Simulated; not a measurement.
# Y2In: relaxation and properties

One table from this session's results is given with a row withheld; the runs are named, their logs left out.

Computed with an electronic-structure code (DFT PBEsol, scalar-relativistic, plane waves, PAW, unless a step's input says otherwise).

## The system as given

The structure is hexagonal, space group P6_3/mmc (No. 194). The conventional cell has a = 5.370 Å, b = 5.370 Å, c = 6.790 Å, α = 90.00°, β = 90.00°, γ = 120.00°. Y (site symmetry -6m2) has 5 In at 3.10 to 3.40 Å and 6 Y at 3.53 Å in its first shell of neighbours. Y (site symmetry -3m) is surrounded by 8 Y at 3.40 to 3.53 Å and 6 In at 3.53 Å. Around In (site symmetry -6m2) lie 11 Y at 3.10 to 3.53 Å.

As a file:

```cif
data_structure
_symmetry_space_group_name_H-M 'P 1'
_symmetry_Int_Tables_number 1
_cell_length_a 5.3700
_cell_length_b 5.3700
_cell_length_c 6.7900
_cell_angle_alpha 90.000
_cell_angle_beta 90.000
_cell_angle_gamma 120.000
_cell_volume 169.57
loop_
_atom_site_label
_atom_site_type_symbol
_atom_site_fract_x
_atom_site_fract_y
_atom_site_fract_z
_atom_site_occupancy
Y1 Y 0.33333 0.66667 0.75000 1
Y2 Y 0.66667 0.33333 0.25000 1
Y3 Y 0.00000 0.00000 0.00000 1
Y4 Y 0.00000 0.00000 0.50000 1
In1 In 0.33333 0.66667 0.25000 1
In2 In 0.66667 0.33333 0.75000 1
```

The structure comes from the Crystallography Open Database.

Set-up of the first run:

(A quick probe on a coarse mesh, which set the mesh and smearing, is not shown.)

input.yaml

```yaml
crystal:
  lattice:
    - [5.3700015509, 0.0, 0.0]
    - [-2.6850007755, 4.6505577615, 0.0]
    - [0.0, 0.0, 6.79]
  atoms:
    - { symbol: "Y", position: [0.3333333333, 0.6666666667, 0.75] }
    - { symbol: "Y", position: [0.6666666667, 0.3333333333, 0.25] }
    - { symbol: "Y", position: [0.0, 0.0, 0.0] }
    - { symbol: "Y", position: [0.0, 0.0, 0.5] }
    - { symbol: In, position: [0.3333333333, 0.6666666667, 0.25] }
    - { symbol: In, position: [0.6666666667, 0.3333333333, 0.75] }
basis:
  ecutwfc: 420
kpoints:
  mp_grid: { grid: [12, 12, 6] }
hamiltonian:
  xc: pbesol
scf:
  occupations: { method: gaussian, width: 0.1 }
output:
  forces: true
  stress: true
  eigenvalues: true
  write_density: true
  write_potential: true
  elf: true
  volumetric_format: npy
relax:
  adjacent_minimum: "off"
  f_tol: 0.005
  max_steps: 80
  cell: { stress_tol: 0.05 }
```

Launch:

```bash
> dft run input.yaml --threads 1 --pin off --max-ram 2560MiB --backend cpu --events-out ev --progress --plain --runs-dir out
```

Among the steps run: Full relaxation; Static run: bands, density of states and charges; The cell scaled to 0.97 of its volume; Point at V/V0 = 1.03; Volume × 0.94; Volume × 1.06.

One of the session's tables, all rows but one given; the rest of the session is left out.

It belongs to the step «Energy against volume». 

| volume (Å³/atom) | energy above the lowest point (meV/atom) | pressure (GPa) |
| --- | --- | --- |
| 25.617 | 19.9 | 4.06 |
| 26.434 | ? | ? |
| 27.252 | 0.0 | 0.00 |
| 28.069 | 4.2 | -1.63 |
| 28.887 | 16.2 | -3.03 |

Q: Estimate the row for volume (Å³/atom) = 26.434 from the others.

Worked estimate for «energy above the lowest point (meV/atom)». A straight line through the neighbours (25.617, 19.9) and (27.252, 0.0) gives 19.9 + (0.0 − 19.9) × (26.434 − 25.617) / (27.252 − 25.617) = 10.0; a parabola fitted to 3 rows on both sides gives 5.2.

As computed: energy above the lowest point (meV/atom): 4.8; pressure (GPa): 1.88. In «energy above the lowest point (meV/atom)» the line misses by +5.2 and the parabola by +0.4.

Wall-clock times with 6 atoms in the input, where recorded: PBEsol fixed-volume relaxation (4 runs), 87 to 94 s each; PBEsol single point (2 runs), 8.2 s to 3 min each; PBEsol cell relaxation, 3 min. They ran on one thread of Arm Neoverse V1. The times give a sense of scale, and aren't a controlled comparison. The hosts were shared with other jobs. The program was a development build.
